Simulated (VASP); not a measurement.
Runs of VASP 6.6.1 on NaFeO2. Symmetry: R-3m, No. 166, trigonal system. Conventional cell: a = 3.018 Å, b = 3.018 Å, c = 16.011 Å, α = 90.00°, β = 90.00°, γ = 120.00°. Fe (site symmetry -3m) is surrounded by 6 O at 2.06 Å. Na (site symmetry -3m) is surrounded by 6 O at 2.35 Å. O (site symmetry 3m) has 3 Fe at 2.06 Å and 3 Na at 2.35 Å as nearest neighbours. The cell is a database's computed one.

```csv
level,moment (μB)
revPBE,4.85
BLYP,4.57
RPBE,(b)
PBEsol,(a)
PBE,4.76
```

Alike in all rows: task band structure; potentials or basis VASP PAW PBE potentials, release 64 (Fe, Na_pv, O); spin collinear, ferromagnetic start; cell as given; k mesh 7 × 7 × 7; cutoff (eV) 520; smearing fermi-dirac 0.05 eV.

**Question.** Fill in the values left out.

**Answer.** (a) 4.66; (b) 4.87.

Caveats: a cell with one magnetic atom can't hold antiferromagnetic order, which such compounds often take.

Run times: 5 timed runs behind this (inputs of 4 atoms) took 5.4 to 6.9 min of wall time each (median 6.3 min), on one MPI rank of Intel Xeon Platinum 8559C (Emerald Rapids). The hosts were shared with other jobs.
